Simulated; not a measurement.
Runs of the program on LaS. It takes space group Fm-3m (No. 225, cubic). The conventional cell has a = 5.854 Å, b = 5.854 Å, c = 5.854 Å, α = 90.00°, β = 90.00°, γ = 90.00°. La (site symmetry m-3m) has 6 S at 2.93 Å as nearest neighbours. S (site symmetry m-3m) is surrounded by 6 La at 2.93 Å.

| task | level | potentials or basis | spin | cell | k mesh | cutoff (eV) | smearing | gap on the mesh (eV) | pressure (GPa) | relaxed volume (Å³/atom) |
| --- | --- | --- | --- | --- | --- | --- | --- | --- | --- | --- |
| relaxation of cell and atoms | PBE | all-electron LAPW, scalar-relativistic | off | relaxed | 8 × 8 × 8 | - | fermi-dirac 0.05 eV | - | 0.0 | (a) |
| relaxation of cell and atoms | PBEsol | all-electron LAPW, scalar-relativistic | off | relaxed | 8 × 8 × 8 | - | fermi-dirac 0.05 eV | - | 0.0 | 24.48 |
| band structure | PBEsol | all-electron LAPW, relativistic spinors | SOC, no magnetisation | as given | 6 × 6 × 6 | 169 | fermi-dirac 0.05 eV | - | -2.2 | - |
| single point | PBE | all-electron LAPW, scalar-relativistic | off | as given | 8 × 8 × 8 | 168 | gaussian 0.019 eV | none | 1.3 | - |
| single point | PBE | all-electron LAPW, scalar-relativistic | off | as given | 8 × 8 × 8 | 168 | gaussian 0.014 eV | none | 1.3 | - |

Alike in all rows: basis error allowed 0.001 eV/atom.

Question: Fill in the values left out.

Answer: (a) 25.48.

Caveats: the k mesh is thin for a metal, which can move the energy by tens of meV per atom (some runs).

A k mesh can miss the band edges, and rows without SOC leave out spin-orbit coupling on La.

A gap of «none» marks a metal or a gap under the smearing width.

Wall time of the runs with 2 atoms in the input: PBE single point (2 runs), 3.4 to 3.8 s each; PBE cell relaxation, 5.1 s; PBEsol cell relaxation, 11 s; PBEsol band structure with spin-orbit coupling, 37 s. They ran on 2 threads of Arm Neoverse V1 or Intel Xeon 6975P-C (Granite Rapids). This isn't a like-for-like benchmark. The hosts were shared, so the times are rough. The program was a development build.
